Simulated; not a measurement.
# Ti4Bi2O11 — 47Ti NMR of the central transition

Cell: an entry of the Crystallography Open Database (COD) whose atoms were relaxed with PBE, the cell held.

```cif
data_Ti4Bi2O11
_symmetry_space_group_name_H-M 'C2/m'
_symmetry_Int_Tables_number 12
_cell_length_a 14.6412
_cell_length_b 3.8032
_cell_length_c 10.1483
_cell_angle_alpha 90.000
_cell_angle_beta 132.586
_cell_angle_gamma 90.000
loop_
_atom_site_label
_atom_site_type_symbol
_atom_site_symmetry_multiplicity
_atom_site_Wyckoff_symbol
_atom_site_fract_x
_atom_site_fract_y
_atom_site_fract_z
Ti1 Ti 4 i 0.6625 0.0000 0.2178
Ti3 Ti 4 i 0.6200 0.0000 0.5343
Bi Bi 4 i 0.1084 0.0000 0.8588
O7 O 4 i 0.1996 0.0000 0.2387
O9 O 4 i 0.8554 0.0000 0.4299
O11 O 2 b 0.5000 0.0000 0.0000
O12 O 4 i 0.4366 0.0000 0.3311
O14 O 4 i 0.6254 0.0000 0.3549
O16 O 4 i 0.7083 0.0000 0.0493
```

One atom of each set is listed; the run and its k-mesh use a cell of 17 atoms with edges of 7.56, 7.56, 10.15 Å.

Computed with an electronic-structure code: DFT, PBE, plane waves and PAW, scalar-relativistic, 420 eV cutoff, Γ-centred 7×7×4 k-points, Fermi–Dirac smearing 0.02 eV.

47Ti has I = 5/2 and Q = 302.0 mb (Pyykkö 2018); at 35.2 T its Larmor frequency is ν₀ = 84.6 MHz. Only the quadrupole interaction is simulated: positions count from each site's isotropic chemical shift, and shift anisotropy, dipolar and J coupling are left out, though they dominate static lines narrower than about 10 kHz.

Problem. Simulate the second-order pattern (static powder, Gaussian broadening 5 kHz) of site Ti3 (6 O at 1.88–2.02 Å).

Solution. The calculation gives C_Q = 21.7 MHz and η = 0.15, so ν_Q = 3.26 MHz and the centre of gravity lies at -399 ppm (-33.8 kHz).

```tsv
offset (kHz)	height
-141.3	0
-135.6	0
-129.9	15
-124.1	49
-118.4	56
-112.7	60
-106.9	67
-101.2	80
-95.5	100
-89.8	80
-84.0	66
-78.3	59
-72.6	54
-66.8	51
-61.1	48
-55.4	47
-49.6	45
-43.9	44
-38.2	43
-32.4	42
-26.7	42
-21.0	42
-15.2	42
-9.5	42
-3.8	42
2.0	35
7.7	33
13.4	34
19.2	36
24.9	38
30.6	41
36.4	44
42.1	50
47.8	60
53.5	86
59.3	89
65.0	57
70.7	16
76.5	0
82.2	0
```

The relaxation (8 steps) took 9.5 min of wall time (9.5 min of CPU time) and 1.1 GiB at its peak, on 1 thread of Arm Neoverse V1 (aarch64; 8 cores open to the job, memory cap 3.0 GiB, no GPU), a shared host with a load of 0.7 a core.
